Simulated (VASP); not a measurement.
A run of VASP 6.6.1 is set up as follows.

The input INCAR:

```
SYSTEM = AgI
PREC = Accurate ; ENCUT = 600
EDIFF = 1E-6 ; ISMEAR = -1
SIGMA = 0.05 ; LREAL = .False.
LASPH = .True. ; NELM = 60
ALGO = Normal ; ISIF = 3
LWAVE = .False. ; LCHARG = .False.
GGA = PS ; IBRION = 2
NSW = 40 ; EDIFFG = -0.01
```

Contents of KPOINTS:

```
regular mesh
0
Gamma
  5 5 5
  0 0 0
```

The input POSCAR:

```
AgI
1.0
    0.0000000000      3.2365000000      3.2365000000
    3.2365000000      0.0000000000      3.2365000000
    3.2365000000      3.2365000000      0.0000000000
I Ag
1 1
Direct
    0.7500000000      0.7500000000      0.7500000000
    0.0000000000      0.0000000000      0.0000000000
```

Potentials or basis: VASP PAW PBE potentials, release 64 (I, Ag).

Launch:

```console
$ cat potpaw_PBE.64/I/POTCAR potpaw_PBE.64/Ag/POTCAR > POTCAR
$ mpirun -np 1 vasp_std > vasp.out
```

(1) Predict the relaxed cell.

(2) What does it give for the space group after relaxing (to 0.05 Å)?

Answers

(1) a = 4.560 Å, b = 4.560 Å, c = 4.560 Å, α = 60.00°, β = 60.00°, γ = 60.00°.

(2) F-43m (No. 216).

Run time: the PBEsol cell relaxation behind this (2 atoms in its input) needed 48 s on one MPI rank of Intel Xeon Platinum 8259CL (Skylake/Cascade Lake). The host was shared, so the time is rough.
